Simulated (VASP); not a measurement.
Set up this calculation in VASP 6.6.1, as the native input.

| Item | Value |
| --- | --- |
| Task | relaxation of cell and atoms |
| Functional | PBE |
| Potentials or basis | VASP PAW PBE potentials, release 64 (Lu, N) |
| Cutoff | 600 eV |
| k mesh | 16 × 16 × 16 |
| Occupations | gaussian, width 0.1 eV |
| Spin | no spin polarisation |
| Dipole correction | no |
| Further INCAR settings | ALGO = Fast; EDIFF = 1e-07; IBRION = 2; EDIFFG = -0.005; NSW = 100; ISIF = 3 |

The structure of LuN lies in POSCAR:

```
LuN
1.0
    0.0000000000      2.3830000000      2.3830000000
    2.3830000000      0.0000000000      2.3830000000
    2.3830000000      2.3830000000      0.0000000000
Lu N
1 1
Direct
    0.0000000000      0.0000000000      0.0000000000
    0.5000000000      0.5000000000      0.5000000000
```

One way to write it, as run:

INCAR

```
PREC = Accurate
ENCUT = 600
EDIFF = 1E-7
ISMEAR = 0
SIGMA = 0.1
LREAL = F
LASPH = T
NELM = 60
ALGO = Fast
ISIF = 3
LWAVE = F
LCHARG = F
GGA = PE
IBRION = 2
NSW = 100
EDIFFG = -0.005
```

KPOINTS

```
Automatic mesh
0
Gamma
  16 16 16
```

Potentials or basis: VASP PAW PBE potentials, release 64 (Lu, N).

Command:

```bash
$ cat potpaw_PBE.64/Lu/POTCAR potpaw_PBE.64/N/POTCAR > POTCAR
$ mpirun -np 1 vasp_std > vasp.out
```

Results of the run:

- Relaxed volume: 13.62 Å³/atom
- Relaxed cell: a = 3.377 Å, b = 3.377 Å, c = 3.377 Å, α = 60.00°, β = 60.00°, γ = 60.00°
- Space group after relaxing (to 0.05 Å): Fm-3m (No. 225)
- Energy gained by relaxing: 0.0 meV/atom
- Ionic steps: 2
- Pressure after relaxing: 0.0 GPa
- Band gap on the k mesh: none (metal or under the smearing width)

Run time: 13 min on 1 thread of Intel(R) Xeon(R) Platinum 8488C (Sapphire Rapids), on a shared host, peak memory 0.27 GiB.
